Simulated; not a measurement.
# Al3Ni2: opening a crack plane

Al3Ni2, P-3m1, a = 4.043 Å, c = 4.905 Å. The program: PBE, PAW, 420 eV, Γ-centred 13×13×5 mesh on 10 atoms, Gaussian smearing 0.15 eV; no spin polarisation. One cut on (001) per cell of 10 atoms is opened rigidly by x, between planes of Ni and Al that stand 1.01 Å apart; y is the energy per area (14.154 Å², 1 eV/Å² = 16.02 J/m²).

```tsv
x (Å)	y (J/m²)
0.00	0.000
0.50	0.899
1.00	2.294
2.00	?
3.00	4.769
6.00	4.956
```

**Question.** Fit the universal binding curve y = W[1 − (1 + x/l) e^(−x/l)] to the other rows, give the peak stress, and predict the missing value.

**Answer.** Least squares gives W = 4.99 J/m² and l = 0.643 Å. The stress dy/dx peaks at x = l with W/(e l) = 28.5 GPa, for rigid faces. At x = 2.00: x/l = 3.110, y = 4.076 J/m². The run gave 4.133 J/m², so the fit is 0.057 J/m² too low, a small miss on the scale of the series.

Cost: 6 runs of about 10 core-minutes in all, on Arm Neoverse V1 (shared hosts).